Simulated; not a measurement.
# How far is PAW off for LaCu2?

```yaml
crystal:
  lattice:
    - [4.34600, 0.00000, 0.00000]
    - [-2.17300, 3.76375, 0.00000]
    - [0.00000, 0.00000, 3.80700]
  atoms:
    - { symbol: La, position: [0.00000, 0.00000, 0.00000] }
    - { symbol: Cu, position: [0.33333, 0.66667, 0.50000] }
    - { symbol: Cu, position: [0.66667, 0.33333, 0.50000] }
```

Atom numbers follow the list: La1, Cu2, Cu3.

The cell is COD entry 2310318, as deposited and not checked against the literature; nothing was relaxed.

No spin–orbit coupling, which matters for the heavy atoms here.

Methods: DFT, PBE, PAW with the program's default frozen-core files, scalar-relativistic; DFT, PBE, all-electron PAW with datasets made for the crystal, scalar-relativistic; DFT, PBE, all-electron LAPW, scalar-relativistic.

For PAW: a Γ-centred 11×11×11 k mesh, Fermi–Dirac smearing of 0.05 eV, cutoff 420 eV, no spin polarisation. The crystal-made all-electron datasets (AE datasets) take a cutoff of 300 eV at this cell. LAPW targets a basis error of 1 meV/atom. The runs share mesh, smearing and spin set-up. Plane-wave (PAW) pressures include the program's estimate of the Pulay term.

Stress and pressure are positive in compression.

Spin–orbit coupling is left out, which moves gradients at and beside heavy atoms by some per cent and at worst by a factor of two.

In a metal, gradients converge slowly with the k mesh: the values move by tens of per cent from one mesh to another, at times in sign, so only the comparison on one mesh counts.

Levels count from the Fermi level.

| quantity | PAW | AE datasets | LAPW |
| --- | --- | --- | --- |
| pressure (GPa) | 0.67 | 0.68 | 0.68 |
| stress xx (GPa) | 0.46 | 0.47 | 0.47 |
| stress zz (GPa) | 1.09 | 1.10 | 1.11 |
| highest filled level at M (eV) | -1.649 | -1.649 | -1.649 |
| lowest empty level at M (eV) | 0.599 | 0.597 | 0.597 |
| highest filled level at Γ (eV) | -2.620 | -2.619 | -2.619 |
| lowest empty level at Γ (eV) | 0.204 | 0.203 | 0.203 |
| field gradient Vzz at La1 (10²¹ V/m²) | 1.68 | 1.64 | – |
| field gradient Vzz at Cu2 (10²¹ V/m²) | 5.12 | 5.16 | – |

PAW's pressure differs from the LAPW value by about 0.01 GPa or less.

Time and hardware: 3 timed runs behind this (inputs of 3 atoms) took 22 to 61 s of wall time each, on one thread (processor not recorded). Launch command: `dft run input.yaml --threads 1 --pin off --max-ram 3072MiB --backend cpu --events-out ev --progress --plain --runs-dir out`. The program was a development build.
